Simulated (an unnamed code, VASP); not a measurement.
**HgS: VASP beside the unnamed code**

File POSCAR:

```
HgS
1.0
    0.0000000000      2.9258500000      2.9258500000
    2.9258500000      0.0000000000      2.9258500000
    2.9258500000      2.9258500000      0.0000000000
Hg S
1 1
Direct
    0.0000000000      0.0000000000      0.0000000000
    0.7500000000      0.7500000000      0.7500000000
```

File INCAR.step1:

```
SYSTEM = HgS
  PREC = Accurate
  ENCUT = 520
  EDIFF = 1E-5
  ISMEAR = -1
  SIGMA = 0.05
  LREAL = .False.
  LASPH = .True.
  NELM = 60
  ALGO = Normal
  ISIF = 2
  LWAVE = .True.
  LCHARG = .False.
  NBANDS = 16
  GGA = PE
```

Contents of INCAR.step2:

```
SYSTEM = HgS
  PREC = Accurate
  ENCUT = 520
  EDIFF = 1E-7
  ISMEAR = -1
  SIGMA = 0.05
  LREAL = .False.
  LASPH = .True.
  NELM = 60
  ALGO = Normal
  ISIF = 2
  LWAVE = .False.
  LCHARG = .False.
  METAGGA = R2SCAN
  LHFCALC = .True.
  AEXX = 0.25
  LMIXTAU = .True.
  PRECFOCK = Fast
  NBANDS = 16
  ISTART = 1
```

Contents of KPOINTS:

```
regular mesh
0
Gamma
  4 4 4
  0 0 0
```

File KPOINTS_OPT:

```
path GXWKGLUWLK,UX
12
line-mode
reciprocal
 0.0000000000  0.0000000000  0.0000000000  G
 0.5000000000  0.0000000000  0.5000000000  X

 0.5000000000  0.0000000000  0.5000000000  X
 0.5000000000  0.2500000000  0.7500000000  W

 0.5000000000  0.2500000000  0.7500000000  W
 0.3750000000  0.3750000000  0.7500000000  K

 0.3750000000  0.3750000000  0.7500000000  K
 0.0000000000  0.0000000000  0.0000000000  G

 0.0000000000  0.0000000000  0.0000000000  G
 0.5000000000  0.5000000000  0.5000000000  L

 0.5000000000  0.5000000000  0.5000000000  L
 0.6250000000  0.2500000000  0.6250000000  U

 0.6250000000  0.2500000000  0.6250000000  U
 0.5000000000  0.2500000000  0.7500000000  W

 0.5000000000  0.2500000000  0.7500000000  W
 0.5000000000  0.5000000000  0.5000000000  L

 0.5000000000  0.5000000000  0.5000000000  L
 0.3750000000  0.3750000000  0.7500000000  K

 0.6250000000  0.2500000000  0.6250000000  U
 0.5000000000  0.0000000000  0.5000000000  X
```

The input input.yaml:

```yaml
crystal:
  lattice:
    - [0.0, 2.92585, 2.92585]
    - [2.92585, 0.0, 2.92585]
    - [2.92585, 2.92585, 0.0]
  atoms:
    - { symbol: Hg, position: [0.0, 0.0, 0.0] }
    - { symbol: S, position: [0.75, 0.75, 0.75] }
hamiltonian:
  xc: r2scan0
  pseudopotentials: { kind: paw }
kpoints:
  mp_grid: { grid: [4, 4, 4] }
  band_path:
    path:
      - [[0.0, 0.0, 0.0], [0.5, 0.0, 0.5], [0.5, 0.25, 0.75], [0.375, 0.375, 0.75], [0.0, 0.0, 0.0], [0.5, 0.5, 0.5], [0.625, 0.25, 0.625], [0.5, 0.25, 0.75], [0.5, 0.5, 0.5], [0.375, 0.375, 0.75]]
      - [[0.625, 0.25, 0.625], [0.5, 0.0, 0.5]]
    npoints: 4
scf:
  occupations: { method: fermi_dirac, width: 0.05 }
  n_extra_bands: 6
output:
  forces: true
  stress: true
  eigenvalues: true
  fatbands: false
```

Measurements of this composition are mostly on another form, of space group No. 152.

Alike in both runs: task band structure; functional r2SCAN0; k mesh 4 × 4 × 4; occupations fermi-dirac, width 0.05 eV; no spin polarisation.

|  | VASP | unnamed code |
| --- | --- | --- |
| version | VASP 6.6.1 | unnamed code |
| potentials or method | VASP PAW PBE potentials, release 64 (Hg, S) | unnamed-code PAW |
| plane-wave cutoff (eV) | 520 | 500 |
| valence electrons in the cell | 18 | 26 |

```tsv
	VASP	unnamed code	unnamed code less VASP
gap on the k mesh at the Fermi level (eV)	1.33	1.28	-0.049
least direct gap on the mesh (eV)	1.33	1.28	-0.049
pressure (GPa)	1.6	1.5	-0.13
```

The two sets of potentials don't hold the same shells in valence.

Caveats: the k mesh is coarse (spacing up to 0.46 Å⁻¹), so the values aren't converged, least of all with exact exchange; spin-orbit coupling is left out, which moves the levels of the heavy elements; an unscreened hybrid on a path of extra k points without a Coulomb cutoff has errors near the mesh points, so the bands along the path aren't reliable (VASP); the PAW data sets were made with another functional, which shifts forces and pressure a little (VASP); the PAW data sets come from PBE, with cores solved anew for the run's functional, which leaves a small shift of forces and pressure (unnamed code); the thresholds are loose for stress (unnamed code).

Time and hardware:

|  | VASP | unnamed code |
| --- | --- | --- |
| wall time | not given | 141 s |
| run on | 1 core | 2 threads |
| processor | AMD EPYC 9R45 (Zen 5) | Intel Xeon at 2.7 GHz |
| launch command | `mpirun -np 1 vasp_std > vasp.out` | `dft run input.yaml --threads 2 --pin off --max-ram 5632MiB --backend cpu --events-out ev --progress --plain --runs-dir out` |

Each time is that of a single run on a host shared with other jobs, which can slow it. A time includes anything else that the run computed. The unnamed code was a development build. These times show the scale of the cost.
